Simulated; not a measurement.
The system is CdWO4.

```
W Cd O
1.0
     5.04000    0.00000    0.00000
     0.00000    5.87010    0.00000
    -0.13096    0.00000    5.08241
W Cd O
2 2 8
Direct
  0.99450 0.81549 0.74723
  0.00244 0.17260 0.25193
  0.49417 0.29790 0.74418
  0.50243 0.69461 0.24114
  0.23920 0.63406 0.88695
  0.76055 0.62511 0.61269
  0.75582 0.37061 0.12260
  0.24730 0.37231 0.38051
  0.20936 0.90497 0.44782
  0.79672 0.89576 0.04308
  0.80557 0.09716 0.55136
  0.19746 0.10188 0.94264
```

The cell isn't the ideal one: atoms moved at random, drawn with an rms of 0.05 Å.

A run of the program on this cell left the log below. Logs are shortened: lines on timing, memory, paths and dates and some standing lists are left out, and cuts for length are marked.

```text
Warning: RAYON_NUM_THREADS=4 ignored (pool sized by the plan → 4); use --threads N
Engine: dft, aarch64-unknown-linux-gnu
Pseudopotentials: kind: paw
Pseudopotential: W, paw, valence charge 14, recommended cutoff 420 eV (normal), W.paw
Pseudopotential: Cd, paw, valence charge 20, recommended cutoff 420 eV (normal), Cd.paw
Pseudopotential: O, paw, valence charge 6, recommended cutoff 420 eV (normal), O.paw
Functional definition: PBE
  parameter kappa = 0.804
[... 53 lines left out ...]
  atom   3  Cd     0.26796061     0.19836269     0.16429539
  atom   4  Cd    -0.23029841    -0.25730686     0.31756907
  atom   5  O      0.65536581    -0.77216920     0.12591839
  atom   6  O     -0.95131507    -0.92328629    -0.59727676
  atom   7  O      0.20090682    -0.47978866    -0.16035888
  atom   8  O     -0.46699465    -0.32715585    -0.10891660
  atom   9  O     -0.30689292    -0.15305946     0.06195683
  atom  10  O     -0.00701401     0.54611980     0.48765352
  atom  11  O     -0.47253360    -0.31978813     0.31411499
  atom  12  O     -0.23105750    -0.36378107     0.33892982
  max |Σ_I F_I| component: 1.56e-4 eV/Å
--- Stress (GPa, compression-positive) ---
        6.279049       0.439400      -0.005865
        0.439400       5.706781       0.004044
       -0.005866       0.004044       6.186504
  P = ⅓ Tr σ = 6.0574 GPa (60.574 kbar)
--- Band table (eV; the first three rows and the last of 63) ---
  k-point 0: bands = ["-90.6105", "-90.5402", "-64.9438", "-64.9002", "-51.7393", "-51.7108", "-51.6847", "-51.6587", "-51.6554", "-51.6177", "-29.3642", "-29.2988", "-29.2724", "-29.2273", "-29.2062", "-29.1427", "-8.9159", "-7.8567", "-7.7097", "-7.5659", "-7.4838", "-7.3708", "-7.0929", "-6.9799", "2.4873", "2.6599", "2.7024", "2.8837", "2.9278", "2.9331", "2.9828", "3.2243", "3.2583", "3.4721", "3.9122", "4.1942", "4.3115", "4.8584", "4.9611", "5.1311", "5.4538", "5.5180", "6.3126", "6.3572", "6.3831", "6.8068", "6.9554", "7.2621", "7.3579", "7.5065", "7.6881", "7.8208", "8.1568", "8.2936", "8.4108", "8.6343", "8.7945", "8.8820", "12.5921", "12.9892", "13.0742", "13.1464", "13.3258", "14.1615", "14.2177", "15.8568", "17.1402", "17.2451", "17.6576", "17.8855"]
  k-point 1: bands = ["-90.6105", "-90.5402", "-64.9438", "-64.9002", "-51.7393", "-51.7108", "-51.6847", "-51.6587", "-51.6554", "-51.6177", "-29.3633", "-29.3039", "-29.2714", "-29.2324", "-29.1975", "-29.1435", "-8.8020", "-7.8699", "-7.8004", "-7.6343", "-7.4767", "-7.2964", "-7.1176", "-6.9921", "2.4869", "2.6648", "2.7833", "2.8443", "2.9035", "2.9750", "3.0226", "3.1781", "3.2853", "3.3800", "4.0862", "4.1693", "4.2871", "4.6728", "4.7320", "5.2648", "5.5090", "5.8106", "6.1448", "6.3128", "6.4425", "6.8150", "6.9489", "7.1488", "7.3158", "7.5307", "7.6350", "7.9142", "8.0350", "8.3148", "8.4194", "8.6549", "8.8516", "9.0422", "12.6102", "12.7747", "12.9683", "13.0294", "13.7453", "13.8900", "14.4560", "15.8442", "16.6136", "17.5953", "17.8842", "18.0848"]
  k-point 2: bands = ["-90.6105", "-90.5402", "-64.9437", "-64.9003", "-51.7393", "-51.7108", "-51.6847", "-51.6587", "-51.6554", "-51.6177", "-29.3615", "-29.3118", "-29.2699", "-29.2381", "-29.1860", "-29.1455", "-8.5004", "-8.1009", "-7.8478", "-7.7527", "-7.4099", "-7.2822", "-7.1121", "-7.0048", "2.5068", "2.6152", "2.7770", "2.8476", "2.8976", "2.9836", "3.1475", "3.1847", "3.2833", "3.3419", "3.9772", "4.1239", "4.3682", "4.7059", "4.9263", "5.3392", "5.3957", "5.8263", "6.0836", "6.2080", "6.3314", "6.6635", "6.8136", "7.0058", "7.5156", "7.5490", "7.6931", "7.7745", "8.3116", "8.3688", "8.4881", "8.6712", "8.9305", "9.0792", "12.5496", "12.7461", "12.9473", "13.1543", "13.3371", "13.6364", "15.2361", "15.6939", "16.5065", "17.1269", "18.1675", "18.5053"]
  k-point 62: bands = ["-90.6105", "-90.5402", "-64.9438", "-64.9002", "-51.7393", "-51.7108", "-51.6847", "-51.6587", "-51.6554", "-51.6177", "-29.3634", "-29.3038", "-29.2717", "-29.2328", "-29.1978", "-29.1434", "-8.6285", "-7.9144", "-7.8200", "-7.5889", "-7.5351", "-7.3592", "-7.1516", "-7.0346", "2.6037", "2.6714", "2.7356", "2.8087", "2.9402", "3.0548", "3.1290", "3.2600", "3.2995", "3.3319", "3.8110", "4.1729", "4.4760", "4.8771", "5.0011", "5.2850", "5.4209", "5.5951", "5.8680", "6.1062", "6.5028", "6.6913", "7.0080", "7.1395", "7.2343", "7.4387", "7.7352", "7.9679", "8.1580", "8.2756", "8.3811", "8.6855", "8.7338", "8.9285", "12.5081", "12.9307", "13.1438", "13.3095", "13.5754", "14.0672", "14.9367", "15.8815", "16.5121", "17.0894", "17.3923", "17.9872"]
```

Problem. What input gives this log?

Solution. Single point with PBE, no spin polarisation. The files as run (others can give the same):

input.yaml
```yaml
crystal:
  lattice:
    - [5.04, 0.0, 0.0]
    - [0.0, 5.8701, 0.0]
    - [-0.1309573182, 0.0, 5.0824131071]
  atoms:
    - { symbol: W, position: [-0.005503, 0.815492, 0.747235] }
    - { symbol: W, position: [0.002435, 0.172603, 0.251929] }
    - { symbol: Cd, position: [0.494169, 0.297902, 0.744179] }
    - { symbol: Cd, position: [0.502435, 0.694615, 0.241145] }
    - { symbol: O, position: [0.239197, 0.63406, 0.886946] }
    - { symbol: O, position: [0.760549, 0.625107, 0.61269] }
    - { symbol: O, position: [0.755824, 0.370608, 0.122602] }
    - { symbol: O, position: [0.247305, 0.372314, 0.380506] }
    - { symbol: O, position: [0.209357, 0.904974, 0.44782] }
    - { symbol: O, position: [0.796719, 0.895763, 0.043084] }
    - { symbol: O, position: [0.805568, 0.097161, 0.551363] }
    - { symbol: O, position: [0.197457, 0.101878, 0.942642] }
hamiltonian:
  xc: pbe
  pseudopotentials: { kind: paw }
kpoints:
  mp_grid: { grid: [5, 5, 5] }
scf:
  occupations: { method: fermi_dirac, width: 0.05 }
output:
  forces: true
  stress: true
  eigenvalues: true
  write_density: true
  write_potential: true
  elf: true
  volumetric_format: npy
```

Potentials or basis: built-in PAW.
Command:
```console
$ dft run input.yaml --threads 4 --pin off --max-ram 11264MiB --backend cpu --events-out ev --progress --plain --runs-dir out
```

Caveat: odd divisions of the mesh miss points on the zone boundary, where band edges often lie, so the gap on the mesh can be too wide; the pressure holds a Pulay correction of +0.7 GPa for the finite cutoff; spin-orbit coupling is left out, which moves the levels of the heavy elements.

The PBE single point behind this (12 atoms in its input) took 27 s on 4 threads of Arm Neoverse V1, with a peak memory of 0.82 GiB. The host was shared, and the program was a development build.
